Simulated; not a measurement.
A (010) slab of TiGe$_{2}$ (Fddd (No. 70)), 7 planes, outer planes TiGe2 (top) and TiGe2 (bottom), with 21 atoms (Ti7Ge14) in a surface cell of A = 21.282 Å², as cut from the bulk:

```
CELL_PARAMETERS angstrom
4.99240 0.00000 0.00000
-2.49620 4.26296 0.00000
0.00000 0.00000 28.09879
ATOMIC_POSITIONS crystal
Ti 0.00000 0.50000 0.26692
Ge 0.66833 0.83665 0.26692
Ge 0.33167 0.16335 0.26692
Ti 0.50000 0.00000 0.34461
Ge 0.83167 0.66335 0.34461
Ge 0.16833 0.33665 0.34461
Ti 0.50000 0.50000 0.42231
Ge 0.16833 0.83665 0.42231
Ge 0.83167 0.16335 0.42231
Ti 0.00000 0.00000 0.50000
Ge 0.33167 0.66335 0.50000
Ge 0.66833 0.33665 0.50000
Ti 0.00000 0.50000 0.57769
Ge 0.66833 0.83665 0.57769
Ge 0.33167 0.16335 0.57769
Ti 0.50000 0.00000 0.65539
Ge 0.83167 0.66335 0.65539
Ge 0.16833 0.33665 0.65539
Ti 0.50000 0.50000 0.73308
Ge 0.16833 0.83665 0.73308
Ge 0.83167 0.16335 0.73308
```

The calculation used DFT PBEsol, scalar-relativistic, plane waves, PAW. Plane waves to 420 eV, a k mesh through Γ of 8×8×1 on the computed 21-atom cell and Gaussian smearing (0.10 eV); no spin polarisation. The cell repeats along c with a dipole correction in the vacuum.

Against the same 21 atoms in the bulk, the slab as cut lies 4.844 eV higher and the relaxed slab 4.689 eV higher.

(1) Work out the surface energy before and after relaxation.

(2) What is the ideal work of this cut, per area?

## Answers

(1) The slab has two faces, so γ = (E_slab − N·E_bulk)/(2A), the mean of both. As cut: 4.844/(2 × 21.282) = 0.1138 eV/Å², and 1 eV/Å² = 16.02 J/m², so γ = 1.82 J/m². Relaxed: 4.689/(2 × 21.282) = 0.1102 eV/Å² = 1.76 J/m². Relaxation recovers 3 % of the cost of cutting.

(2) Griffith's ideal work is 2γ: 3.65 J/m² if the new faces stay rigid, 3.53 J/m² if they relax. One thickness was run, 7 planes, so γ can still shift with it.

Wall-clock times, where recorded: PBEsol single point (2 runs, 6 to 21 atoms), 6.1 to 64 s each on 2 threads; PBEsol cell relaxation (6 atoms), 6.5 min on one thread; PBEsol relaxation (21 atoms), 7.9 min on 2 threads. They ran on various AMD EPYC, Arm Neoverse and Intel Xeon processors. Launch command of the longest: `dft run input.yaml --threads 2 --pin off --max-ram 5120MiB --backend cpu --events-out ev --progress --plain --runs-dir out`. The times give a sense of scale, and aren't a controlled comparison. The hosts were shared with other jobs. The program was a development build.
